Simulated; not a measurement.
Step by step: VRu, relaxation of cell and atoms

These are results of an electronic-structure code, DFT, PBE, PAW with the program's default frozen-core files, scalar-relativistic, not measurements.

Command: `dft run input.yaml --threads 1 --pin off --max-ram 3072MiB --backend cpu --events-out ev --progress --plain --runs-dir out` The run took 110 s on 1 thread of Arm Neoverse N1, with other jobs on the host.

```yaml
crystal:
  lattice:
    - [3.0205015122, 0.0, 0.0]
    - [0.0, 3.0205015122, 0.0]
    - [0.0, 0.0, 3.2072308856]
  atoms:
    - { symbol: V, position: [0.5, 0.5, 0.5], spin: 1.5 }
    - { symbol: Ru, position: [0.0, 0.0, 0.0] }
magnetization:
  spin_polarized: true
kpoints:
  mp_grid: { grid: [11, 11, 11] }
scf:
  occupations: { method: fermi_dirac, width: 0.05 }
hamiltonian:
  xc: pbe
  pseudopotentials: { kind: paw }
output:
  forces: true
  stress: true
  efg: { contact_densities: true }
relax:
  f_tol: 0.005
  max_steps: 80
  cell: {}
```

The run is spin-polarised from parallel moments and ends with 0.50 μB in the cell; other orders may lie lower.

The geometry is COD entry 1528182, unchecked; take it as a test cell. The listed cell was then made from it by scaling, straining or moving an atom.

The cutoff is 420 eV; energies and pressures of the walk include the program's estimate of the Pulay term.

Each frame lists the cell vectors (Å), then Cartesian positions (Å); symmetry keeps all forces zero. Free energies count from the first step, -8791.4445 eV.

The walk took 6 evaluations in all; steps that aren't listed are left out.

Step 1: E = 0.0 meV, P = -14.72 GPa

```
cell 3.0205 0.0000 0.0000 0.0000 3.0205 0.0000 0.0000 0.0000 3.2072
V     1.5103    1.5103    1.6036
Ru    0.0000    0.0000    0.0000
```

Step 2:

```
cell 2.9367 0.0000 0.0000 0.0000 2.9367 0.0000 0.0000 0.0000 3.0481
V     1.4684    1.4684    1.5240
Ru    0.0000    0.0000    0.0000
```

Step 3: E = -121.4 meV, P = -0.48 GPa

```
cell 2.9955 0.0000 0.0000 0.0000 2.9955 0.0000 0.0000 0.0000 3.0365
V     1.4978    1.4978    1.5182
Ru    0.0000    0.0000    0.0000
```

Step 4: E = -122.8 meV, P = 0.07 GPa

```
cell 3.0103 0.0000 0.0000 0.0000 3.0103 0.0000 0.0000 0.0000 2.9996
V     1.5051    1.5051    1.4998
Ru    0.0000    0.0000    0.0000
```

Problem. Give the energy, pressure of step 2.

Solution. E = -89.6 meV, P = 8.84 GPa
```
V     1.4684    1.4684    1.5240
Ru    0.0000    0.0000    0.0000
```

Problem. How does the relaxation end?

Solution. It converges, with a = 3.007 Å, b = 3.007 Å, c = 3.007 Å, α = 90.00°, β = 90.00°, γ = 90.00° (conventional cell, space group Pm-3m). The last solve (on a basis chosen afresh for the final cell, so its energy is not quite comparable) gives E = -121.7 meV, P = 0.02 GPa:
```
cell 3.0071 0.0000 0.0000 0.0000 3.0071 0.0000 0.0000 0.0000 3.0072
V     1.5035    1.5035    1.5036
Ru    0.0000    0.0000    0.0000
```
